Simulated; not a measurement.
# Zone-centre phonons of AlGaN2 at 18 GPa: input and output

Method: DFT LDA, scalar-relativistic, plane waves, PAW.

Launched with:
```bash
dft run input.yaml --threads 1 --pin off --max-ram 3072MiB --backend cpu --events-out ev --progress --plain --runs-dir out
```

Input (bare energies are in eV):
```yaml
crystal:
  lattice:
    - [3.0440583328, 0.0, 0.0]
    - [-1.5220291664, 2.6362318468, 0.0]
    - [0.0, 0.0, 4.9240332844]
  atoms:
    - { symbol: Al, position: [0.0, 0.0, 0.9999647226] }
    - { symbol: Ga, position: [0.6666666667, 0.3333333333, 0.4969884948] }
    - { symbol: "N", position: [0.6666666667, 0.3333333333, 0.1124028797] }
    - { symbol: "N", position: [0.0, 0.0, 0.6270439128] }
basis:
  ecutwfc: 420
kpoints:
  mp_grid: { grid: [12, 12, 6] }
hamiltonian:
  xc: lda
scf:
  occupations: { method: fixed }
output:
  eigenvalues: true
phonons:
  method: dfpt
  dielectric: true
  rigid_motions: translations
  eigenvectors: true
```

Results section of the output:
```
--- Phonons (Γ-DFPT): 8 representative perturbations + reference, on 242 of 864 k-points (Σ response iterations 25) ---
  k mesh reduced under 2 symmetry operations, with k and −k counted as one. Each operation leaves every solved perturbation unchanged. A smaller set is not considered because the run solves the response ...
  ASR residual: 1.175e-4 → 0.000e0 eV/Å²; symmetrization residual: 1.380e-5 eV/Å²
  ASR residual per site (eV/Å²): 1.18e-4 1.04e-4 6.11e-5 6.03e-5
  Γ frequencies (cm⁻¹): 0.00 0.00 0.00 178.95 178.95 458.97 645.80 645.80 666.15 731.76 731.76 786.64
  ε∞ (high-frequency dielectric tensor):
        4.785287    -0.000000     0.000000
       -0.000000     4.785287     0.000000
        0.000000     0.000000     4.951786
  ε⁰ (static dielectric tensor: ions relaxed, cell fixed):
        8.086903     0.000000     0.000000
        0.000000     8.086903    -0.000000
        0.000000    -0.000000     9.054933
  ε⁰ − ε∞ (ionic part):
        3.301616     0.000000     0.000000
        0.000000     3.301616    -0.000000
        0.000000    -0.000000     4.103146
  softest optical mode at Γ: 178.95 cm⁻¹; the repairs (sum rule, projections) moved no ω² at Γ by more than (2.10 cm⁻¹)²
  Born effective charges Z* (e; rows j = field, columns β = displacement):
    site 0:
         2.50620   -0.00000    0.00000
        -0.00000    2.50620   -0.00000
         0.00000    0.00000    2.81978
    site 1:
         2.55770    0.00000    0.00000
         0.00000    2.55770   -0.00000
         0.00000    0.00000    2.52903
    site 2:
        -2.45111    0.00000   -0.00000
        -0.00000   -2.45111    0.00000
        -0.00000   -0.00000   -2.71098
    site 3:
        -2.61278    0.00000   -0.00000
        -0.00000   -2.61278   -0.00000
        -0.00000   -0.00000   -2.63782
  Z* charge neutrality: 1.426e-3 e pre-enforcement
  solved inside a basis spanned on kpoints, on 12×12×6 k-points, its susceptibility summed on 16×16×8: ε∞ is read to err by 1.4e-2, Z* by 1.5e-2 e (field_mesh: kpoints solves on kpoints); Z* is corrected for ...
  optical modes at Γ without the LO–TO term, one row a degenerate level:
      ω (cm⁻¹) modes IR ((D/Å)²/amu)
        178.95      2             0.0117
        458.97      1             1.5579
        645.80      2            28.0854
        666.15      1            29.2575
        731.76      2            29.2530
        786.64      1             1.6656
  optical modes at Γ + LO–TO along q̂ = [1.0000, 0.0000, 0.0000]:
      ω (cm⁻¹) modes IR ((D/Å)²/amu)
        178.95      1             0.0058
        179.06      1             0.0019
        458.97      1             1.5579
        645.80      1            14.0427
        666.15      1            29.2575
        681.65      1             0.8620
        731.76      1            14.6265
        786.64      1             1.6656
        900.72      1            27.8111
  optical modes at Γ + LO–TO along q̂ = [0.0000, 1.0000, 0.0000]:
      ω (cm⁻¹) modes IR ((D/Å)²/amu)
        178.95      1             0.0058
        179.06      1             0.0019
        458.97      1             1.5579
        645.80      1            14.0427
        666.15      1            29.2575
        681.65      1             0.8620
        731.76      1            14.6265
        786.64      1             1.6656
        900.72      1            27.8111
  optical modes at Γ + LO–TO along q̂ = [0.0000, 0.0000, 1.0000]:
      ω (cm⁻¹) modes IR ((D/Å)²/amu)
        178.95      2             0.0117
        466.44      1             0.2539
        645.80      2            28.0854
        731.76      2            29.2530
        775.71      1             1.2222
        898.88      1            31.0048
```

The run took 2.6 min on 1 thread of Intel(R) Xeon(R) 6975P-C (Granite Rapids), on a shared host, peak memory 1.4 GiB.

Other phases may be more stable at this pressure.